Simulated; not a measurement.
# BaC2 (P1): convergence with k mesh

Aim: find how far k mesh must go before the results for BaC2 settle, at r2SCAN. This setting moves, with any that are tied to it; all else stays.

Everything below comes from runs of the program. Logs are shortened: lines on timing, memory, paths and dates and some standing lists are left out, and cuts for length are marked.

## 1. The cell of the first run

The typed cell holds 3 atoms: a = 4.788 Å, b = 4.788 Å, c = 4.788 Å, α = 125.19°, β = 125.19°, γ = 81.22°.

The cell comes from a database or a generator and needn't be the stable form of this composition.

The cell isn't the ideal one: atoms moved at random, drawn with an rms of 0.05 Å.

## 2. With k mesh 2 × 2 × 3

Input file input.yaml:

```yaml
crystal:
  lattice:
    - [-2.203521, 2.203521, 3.634493]
    - [2.203521, -2.203521, 3.634493]
    - [2.203521, 2.203521, -3.634493]
  atoms:
    - { symbol: Ba, position: [0.007244, -0.01591, -0.000355] }
    - { symbol: C, position: [0.402906, 0.412418, -0.001363] }
    - { symbol: C, position: [0.579702, 0.586878, 0.003364] }
hamiltonian:
  xc: r2scan
  pseudopotentials: { kind: paw }
kpoints:
  mp_grid: { grid: [2, 2, 3] }
scf:
  occupations: { method: gaussian, width: 0.1 }
output:
  forces: true
  stress: true
  eigenvalues: true
```

Potentials or basis: built-in PAW.

Run with:

```bash
$ dft run input.yaml --threads 2 --pin off --max-ram 5632MiB --backend cpu --events-out ev --progress --plain --runs-dir out
```

Run time: 4 s. Hardware: 2 threads of Arm Neoverse V1, shared host; peak memory 0.49 GiB.

What came out:

| Property | Result |
| --- | --- |
| Free energy | -6467.9973 eV |
| Pressure | -0.6 GPa |
| Largest force | 0.421 eV/Å |
| Band gap on the k mesh | 1.96 eV, indirect (least direct gap 2.63 eV) |

## 3. With k mesh 3 × 3 × 3

Changes to input.yaml since step 2:

```diff
@@ -13,3 +13,3 @@
 kpoints:
-  mp_grid: { grid: [2, 2, 3] }
+  mp_grid: { grid: [3, 3, 3] }
 scf:
```

Potentials or basis: built-in PAW.

Run with:

```bash
$ dft run input.yaml --threads 2 --pin off --max-ram 5632MiB --backend cpu --events-out ev --progress --plain --runs-dir out
```

Wall time 4.6 s (2 threads of Arm Neoverse V1, shared host); peak memory 0.5 GiB.

What came out:

```
Free energy            : -6468.0425 eV
Pressure               : -0.9 GPa
Largest force          : 0.351 eV/Å
Band gap on the k mesh : 2.35 eV, indirect (least direct gap 3.11 eV)
```

## 4. With k mesh 4 × 4 × 4

Changes to input.yaml since step 3:

```diff
@@ -13,3 +13,3 @@
 kpoints:
-  mp_grid: { grid: [3, 3, 3] }
+  mp_grid: { grid: [4, 4, 4] }
 scf:
```

Run with:

```bash
$ dft run input.yaml --threads 2 --pin off --max-ram 5632MiB --backend cpu --events-out ev --progress --plain --runs-dir out
```

It took 6.8 s on 2 threads of Arm Neoverse V1, shared host; peak memory 0.55 GiB.

What came out:

| Quantity | Value |
| --- | --- |
| Free energy | -6468.0453 eV |
| Pressure | -0.9 GPa |
| Largest force | 0.337 eV/Å |
| Band gap on the k mesh | 1.97 eV, indirect (least direct gap 2.64 eV) |

## 5. With k mesh 4 × 4 × 5

Changes to input.yaml since step 4:

```diff
@@ -13,3 +13,3 @@
 kpoints:
-  mp_grid: { grid: [4, 4, 4] }
+  mp_grid: { grid: [4, 4, 5] }
 scf:
```

Run with:

```bash
$ dft run input.yaml --threads 2 --pin off --max-ram 5632MiB --backend cpu --events-out ev --progress --plain --runs-dir out
```

It took 7.5 s on 2 threads of Arm Neoverse V1, shared host; peak memory 0.55 GiB.

What came out:

```
Free energy            : -6468.0454 eV
Pressure               : -0.9 GPa
Largest force          : 0.337 eV/Å
Band gap on the k mesh : 1.98 eV, indirect (least direct gap 2.64 eV)
```

## 6. With k mesh 5 × 5 × 6

Changes to input.yaml since step 5:

```diff
@@ -13,3 +13,3 @@
 kpoints:
-  mp_grid: { grid: [4, 4, 5] }
+  mp_grid: { grid: [5, 5, 6] }
 scf:
```

Potentials or basis: built-in PAW.

Run with:

```bash
$ dft run input.yaml --threads 2 --pin off --max-ram 5632MiB --backend cpu --events-out ev --progress --plain --runs-dir out
```

Wall time 12 s (2 threads of Arm Neoverse V1, shared host); peak memory 0.58 GiB.

Results (log left out):

* Free energy: -6468.0455 eV
* Pressure: -0.9 GPa
* Largest force: 0.336 eV/Å
* Band gap on the k mesh: 1.99 eV, indirect (least direct gap 2.65 eV)

## 7. With k mesh 6 × 6 × 8

Changes to input.yaml since step 6:

```diff
@@ -13,3 +13,3 @@
 kpoints:
-  mp_grid: { grid: [5, 5, 6] }
+  mp_grid: { grid: [6, 6, 8] }
 scf:
```

Run with:

```bash
$ dft run input.yaml --threads 2 --pin off --max-ram 5632MiB --backend cpu --events-out ev --progress --plain --runs-dir out
```

Wall time 20 s (2 threads of Arm Neoverse V1, shared host); peak memory 0.64 GiB.

It converged, with:

```
Free energy            : -6468.0455 eV
Pressure               : -0.9 GPa
Largest force          : 0.335 eV/Å
Band gap on the k mesh : 1.98 eV, indirect (least direct gap 2.64 eV)
```

## 8. With k mesh 8 × 8 × 10

Changes to input.yaml since step 7:

```diff
@@ -13,3 +13,3 @@
 kpoints:
-  mp_grid: { grid: [6, 6, 8] }
+  mp_grid: { grid: [8, 8, 10] }
 scf:
```

Run with:

```bash
$ dft run input.yaml --threads 2 --pin off --max-ram 5632MiB --backend cpu --events-out ev --progress --plain --runs-dir out
```

Wall time 41 s (2 threads of Arm Neoverse V1, shared host); peak memory 0.84 GiB.

The run converged. Its results:

```
Free energy            : -6468.0455 eV
Pressure               : -0.9 GPa
Largest force          : 0.335 eV/Å
Band gap on the k mesh : 1.98 eV, indirect (least direct gap 2.64 eV)
```

## 9. With k mesh 10 × 10 × 12

Changes to input.yaml since step 8:

```diff
@@ -13,3 +13,3 @@
 kpoints:
-  mp_grid: { grid: [8, 8, 10] }
+  mp_grid: { grid: [10, 10, 12] }
 scf:
```

Potentials or basis: built-in PAW.

Run with:

```bash
$ dft run input.yaml --threads 2 --pin off --max-ram 5632MiB --backend cpu --events-out ev --progress --plain --runs-dir out
```

Wall time 73 s (2 threads of Arm Neoverse V1, shared host); peak memory 1.1 GiB.

The run converged. Its results:

```yaml
Free_energy: -6468.0455 eV
Pressure: -0.9 GPa
Largest_force: 0.335 eV/Å
Band_gap_on_the_k_mesh: 1.98 eV, indirect (least direct gap 2.64 eV)
```

## 10. With k mesh 12 × 12 × 14

Changes to input.yaml since step 9:

```diff
@@ -13,3 +13,3 @@
 kpoints:
-  mp_grid: { grid: [10, 10, 12] }
+  mp_grid: { grid: [12, 12, 14] }
 scf:
```

Potentials or basis: built-in PAW.

Run with:

```bash
$ dft run input.yaml --threads 2 --pin off --max-ram 5632MiB --backend cpu --events-out ev --progress --plain --runs-dir out
```

Output:

```text
Warning: RAYON_NUM_THREADS=2 ignored (pool sized by the plan → 2); use --threads N
Engine: dft, aarch64-unknown-linux-gnu
Pseudopotentials: kind: paw
Pseudopotential: Ba, paw, valence charge 10, recommended cutoff 500 eV (meta_gga), Ba.paw
Pseudopotential: C, paw, valence charge 4, recommended cutoff 500 eV (meta_gga), C.paw
Functional definition: r2SCAN
  parameter k0 = 0.174
  parameter k1 = 0.065
  parameter a1 = 4.9479
  exchange = r2scan_x(k0 = k0, k1 = k1, a1 = a1)
  correlation = r2scan_c
Crystal: 3 atoms, lattice volume = 70.589 Å³
Basis set: ecut = 500 eV, 1809 PW (Γ), exchange–correlation on 144×144×144 points (64 copies of the dense FFT grid, shifted against one another)
Bands: 13, of which v1, the nominal top of the filled ones, is band 9 counted from 1 (8 counted from 0)
Symmetry: 1 space group operations
Space group: P1 (ITA 1), of the structure as read, at distance tolerance 4.1e-5 Å
k-points: 1012 of 2016 (time reversal used)
Non-local potential: Ba, projectors of the file, l = 0: 3, l = 1: 2, l = 2: 2, l = 3: 2
Non-local potential: C, projectors of the file, l = 0: 2, l = 1: 2, l = 2: 1
PAW form: soft (Blöchl's): semilocal exchange-correlation on the pseudo side does not see the compensation charge
PAW frozen core: Ba, regenerated for the run's functional (the file was generated under x = pbe(κ = 0.804, μ = 0.2195149727645171), c = pbe(β = 0.06672455060314922))
PAW frozen core: C, regenerated for the run's functional (the file was generated under x = pbe(κ = 0.804, μ = 0.2195149727645171), c = pbe(β = 0.06672455060314922))
PAW one-centre angular grid: Ba, 302 points (default); XC on 160 Gauss nodes
PAW one-centre angular grid: C, 302 points (default); XC on 239 of its mesh's 2573 points in the sphere
Initial density: superposition of atomic densities (neutral atoms: chi_scale 0, normalization atom), corrected by the library's trained network
Initial wavefunctions: pseudopotential atomic-orbital guess
Functional: x = r2scan, c = r2scan; τ floored in thin density (d = 2e-4 eV/Å³)
SCF iter   1: F=—  HF=-6468.020895 eV  |F-HF|=—  |Δ(HF+E_count)|=         —  Δρ=5.32e-3  dr2=1.81e-2  dr2_τ=3.07e-1  ethr=1.77e-3  ⟨swp⟩=6.9  Hψ=99809  notcnv=0
preconditioner: auto → none  [insulator: Δε(μ)=2.000 eV  Ē_g=12.300 eV  σ=0.100 eV  W_gap=1.00  n_scr=14 (ndim 8)  ℏωp=17.7 eV  f_vac=0.004  D(μ)=0.00/eV (n_scr^D=0)  ε∞_Penn≈3.1]
SCF iter   2: F=—  HF=-6468.047403 eV  |F-HF|=—  |Δ(HF+E_count)|=   2.65e-2  Δρ=3.26e-3  dr2=3.72e-3  dr2_τ=3.94e-4  ethr=1.01e-4  ⟨swp⟩=2.1  Hψ=33999  notcnv=0
SCF iter   3: F=—  HF=-6468.045739 eV  |F-HF|=—  |Δ(HF+E_count)|=   1.66e-3  Δρ=1.33e-3  dr2=5.42e-4  dr2_τ=1.26e-4  ethr=2.06e-5  ⟨swp⟩=2.0  Hψ=17204  notcnv=0
SCF iter   4: F=—  HF=-6468.045501 eV  |F-HF|=—  |Δ(HF+E_count)|=   2.38e-4  Δρ=2.69e-4  dr2=2.10e-5  dr2_τ=1.66e-6  ethr=3.01e-6  ⟨swp⟩=2.4  Hψ=21554  notcnv=0
SCF iter   5: F=—  HF=-6468.045504 eV  |F-HF|=—  |Δ(HF+E_count)|=   2.81e-6  Δρ=4.42e-5  dr2=1.62e-6  dr2_τ=1.22e-7  ethr=1.16e-7  ⟨swp⟩=2.7  Hψ=21495  notcnv=0
SCF iter   6: F=—  HF=-6468.045504 eV  |F-HF|=—  |Δ(HF+E_count)|=   1.98e-7  Δρ=2.98e-5  dr2=8.77e-7  dr2_τ=7.41e-8  ethr=8.99e-9  ⟨swp⟩=2.0  Hψ=21252  notcnv=0
SCF iter   7: F=-6468.045504 eV  HF=-6468.045504 eV  |F-HF|=2.39e-8  |Δ(HF+E_count)|=   8.26e-8  Δρ=7.44e-6  dr2=4.75e-8  dr2_τ=1.07e-9  ethr=5.56e-10  ⟨swp⟩=4.6  Hψ=64265  notcnv=0
SCF 1 converged in 7 iterations: F = -6468.045504 eV  dr2 = 4.75e-8
SCF converged after 7 iterations
Free energy (F): -6468.045504 eV
Harris-Foulkes:  -6468.045504 eV  (|F-HF|=2.39e-8)
Internal energy: -6468.045504 eV  (E = F + TS)
E sigma→0 (E₀):  -6468.045504 eV
Fermi energy:    5.344535 eV
--- Per-component energies (eV) ---
  E_band       = -81.983502
  E_kinetic    = 339.705989
  E_local      = -585.889613  (includes V_loc(G=0)·N_el)
  E_nonlocal   = 110.832345
  E_hartree    = 180.869571
  E_xc         = -249.834799
  E_vxc        = -275.508761  (∫ρ·V_xc dr)
  E_paw        = -5452.255035  (= ΣΔE_a)
  E_vpaw       = -47.327850  (= ΣTr[D̂ρ^β])
  E_aug_tail   = 0.000006  (compensation charges beyond the density's cutoff)
  E_vtau       = 14.465340  (kinetic-family band-sum trace: ∫τ·v_τ [+ j·A + Jᵃ·Aᵃ] dr)
  E_ewald      = -811.494836
  E_core_change = 0.020868  (= ΣΔE_core)
  E_smearing   = -0.000000  (= −TS)
  E_closure    = -0.000000  (closes the sum)
  Σ components = -6468.045504   (vs F -6468.045504, Δ=0.00e0)
--- Forces (eV/Å), atoms counted from 1 ---
  atom   1  Ba     0.13656334    -0.12570230    -0.01515104
  atom   2  C     -0.06335403     0.07732298     0.32016899
  atom   3  C     -0.07321052     0.04838900    -0.30519677
  max |Σ_I F_I| component: 1.79e-4 eV/Å
--- Stress (GPa, compression-positive) ---
       -0.571008      -0.165116       0.024910
       -0.165116      -0.566128       0.056401
        0.024910       0.056401      -1.569357
  P = ⅓ Tr σ = -0.9022 GPa (-9.022 kbar)
--- Band table (eV; the first three rows and the last of 1012) ---
  k-point 0: bands = ["-22.3410", "-8.4442", "-7.0302", "-7.0221", "-6.9404", "1.5606", "2.7459", "3.5654", "3.5750", "8.0794", "8.0830", "8.7290", "9.7877"]
  k-point 1: bands = ["-22.3382", "-8.5026", "-7.0452", "-6.9521", "-6.9455", "1.5407", "2.7302", "3.4606", "3.5641", "7.9421", "8.2548", "8.8836", "9.9794"]
  k-point 2: bands = ["-22.3306", "-8.6196", "-7.0815", "-6.9634", "-6.8205", "1.4943", "2.6509", "3.3221", "3.5344", "7.6083", "8.7484", "9.3327", "10.3382"]
  k-point 1011: bands = ["-22.3125", "-8.4101", "-7.3516", "-7.1201", "-7.1082", "1.1873", "3.4164", "3.4363", "4.1587", "7.6388", "11.0976", "11.3410", "11.3843"]
```

It took 2 min on 2 threads of Arm Neoverse V1, shared host; peak memory 1.6 GiB.

What came out:

* Free energy: -6468.0455 eV
* Pressure: -0.9 GPa
* Largest force: 0.335 eV/Å
* Band gap on the k mesh: 1.97 eV, indirect (least direct gap 2.64 eV)

## 11. Summary

| k mesh | energy less the tightest run, at zero smearing (meV/atom) | pressure (GPa) | largest force (eV/Å) | gap on the mesh (eV) | SCF cycles | CPU time (s) | peak memory (GiB) |
| --- | --- | --- | --- | --- | --- | --- | --- |
| 2 × 2 × 3 | 16.06 | -0.61 | 0.421 | 1.956 | 8 | 7.8 | 0.49 |
| 3 × 3 × 3 | 0.99 | -0.89 | 0.351 | 2.353 | 7 | 8.8 | 0.5 |
| 4 × 4 × 4 | 0.08 | -0.90 | 0.337 | 1.975 | 7 | 13 | 0.55 |
| 4 × 4 × 5 | 0.04 | -0.90 | 0.337 | 1.975 | 7 | 15 | 0.55 |
| 5 × 5 × 6 | 0.00 | -0.90 | 0.336 | 1.995 | 7 | 23 | 0.58 |
| 6 × 6 × 8 | 0.00 | -0.90 | 0.335 | 1.975 | 7 | 39 | 0.64 |
| 8 × 8 × 10 | 0.00 | -0.90 | 0.335 | 1.975 | 7 | 82 | 0.84 |
| 10 × 10 × 12 | 0.00 | -0.90 | 0.335 | 1.975 | 7 | 150 | 1.1 |
| 12 × 12 × 14 | 0.00 | -0.90 | 0.335 | 1.972 | 7 | 240 | 1.6 |

Against the tightest run, the energy stays within 1 meV/atom from 3 × 3 × 3 on; the pressure stays within 0.1 GPa from 3 × 3 × 3 on; the largest force stays within 0.005 eV/Å from 4 × 4 × 4 on; the gap on the mesh stays within 0.01 eV from 6 × 6 × 8 on. Meshes of other sizes hit other points, so gaps and Fermi surfaces needn't settle smoothly. The tightest run that finished is the yardstick and may itself not be fully converged.

Caveats: spin-orbit coupling is left out, which moves the levels of the heavy elements; the PAW data sets come from PBE, with cores solved anew for the run's functional, which leaves a small shift of forces and pressure.
